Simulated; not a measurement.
Wanted: the native input for a run.

```yaml
Task: single point
Functional: PBE
Potentials_or_basis: built-in PAW
Cutoff: "420 eV (not typed: the program's choice for these potentials)"
k_mesh: 8 × 8 × 8
Occupations: gaussian, width 0.014 eV
Spin: collinear spin, ferromagnetic start
Starting_moments: "[7.0, 0.0] μB"
```

EuS:

```
Eu S
1.0
     0.00000    2.97850    2.97850
     2.97850    0.00000    2.97850
     2.97850    2.97850    0.00000
Eu S
1 1
Direct
  0.00000 0.00000 0.00000
  0.50000 0.50000 0.50000
```

The input as run:

input.yaml

```yaml
crystal:
  lattice:
    - [0.0, 2.9785, 2.9785]
    - [2.9785, 0.0, 2.9785]
    - [2.9785, 2.9785, 0.0]
  atoms:
    - { symbol: Eu, position: [0.0, 0.0, 0.0], spin: 7.0 }
    - { symbol: S, position: [0.5, 0.5, 0.5] }
hamiltonian:
  xc: pbe
  pseudopotentials: { kind: paw }
magnetization:
  spin_polarized: true
kpoints:
  mp_grid: { grid: [8, 8, 8] }
scf:
  occupations: { method: gaussian, width: 0.014 }
output:
  forces: true
  stress: true
  eigenvalues: true
```

Potentials or basis: built-in PAW.

Launch:

```console
$ dft run input.yaml --threads 2 --pin off --max-ram 5632MiB --backend cpu --events-out ev --progress --plain --runs-dir out
```

It gave:

```json
{"Pressure": "-2.5 GPa", "Band gap on the k mesh": "none (metal or under the smearing width)", "Net moment": "6.99 μB per cell", "Absolute moment": "7.12 μB per cell", "Site moments": "Eu +6.76; S -0.06 μB"}
```

Caveat: spin-orbit coupling is left out, which moves the levels of the heavy elements; a cell with one magnetic atom can't hold antiferromagnetic order, which such compounds often take; without U or exact exchange the f levels are misplaced, which can close gaps and shift moments and volumes.

Wall time 3.3 s on 2 threads of Arm Neoverse V2 (shared host), peak memory 0.37 GiB.
